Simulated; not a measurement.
BiPO4: 17O NMR of the central transition

Cell: a COD entry (perhaps calculated rather than measured) whose atoms were relaxed with PBE, the cell held.

Space group P2_1/c (No. 14); a = 6.4764, b = 6.9408, c = 8.1774 Å, β = 126.61°.

```csv
site,Wyckoff,site symmetry,x,y,z
Bi,4e,1,0.8058,0.1471,0.7173
P,4e,1,0.3147,0.1620,0.7008
O9,4e,1,0.1825,0.0048,0.7414
O13,4e,1,0.1361,0.3419,0.6207
O17,4e,1,0.3521,0.1031,0.5346
O21,4e,1,0.5957,0.2044,0.8850
```

One atom of each set is listed.

Level of theory: DFT, PBE, plane waves and PAW, scalar-relativistic, 420 eV cutoff, Γ-centred 5×4×4 k-points, Fermi–Dirac smearing 0.02 eV.

17O has I = 5/2 and Q = -25.58 mb (Pyykkö 2018); at 28.2 T its Larmor frequency is ν₀ = 162.8 MHz. Only the quadrupole interaction is simulated: positions count from each site's isotropic chemical shift, and J coupling is left out, as are shift anisotropy and dipolar coupling, which fast spinning averages.

Task: Simulate the second-order pattern (fast magic-angle spinning, Gaussian broadening 0.1 kHz) of site O9 (1 P at 1.54 Å; also 2 Bi at 2.50–2.53 Å).

Result: The calculation gives C_Q = -5.34 MHz and η = 0.55, so ν_Q = 0.801 MHz and the centre of gravity lies at -7.10 ppm (-1.16 kHz).

| offset (kHz) | height |
| --- | --- |
| -2.882 | 0 |
| -2.754 | 4 |
| -2.625 | 9 |
| -2.497 | 9 |
| -2.369 | 9 |
| -2.240 | 17 |
| -2.112 | 28 |
| -1.983 | 31 |
| -1.855 | 34 |
| -1.727 | 40 |
| -1.598 | 57 |
| -1.470 | 100 |
| -1.342 | 77 |
| -1.213 | 71 |
| -1.085 | 73 |
| -0.956 | 89 |
| -0.828 | 84 |
| -0.700 | 63 |
| -0.571 | 54 |
| -0.443 | 48 |
| -0.315 | 44 |
| -0.186 | 40 |
| -0.058 | 14 |
| 0.071 | 0 |

At O9 V_zz points along its bond to P (within 3°).

At this cell the principal stresses reach 5 GPa in size with PBE, which can matter for small gradients.

The relaxation (6 steps) took 8.8 min of wall time (8.8 min of CPU time) and 1.2 GiB at its peak, on 1 thread of Arm Neoverse V1 (aarch64; 8 cores open to the job, memory cap 3.0 GiB, no GPU), a shared host with a load of 0.4 a core.
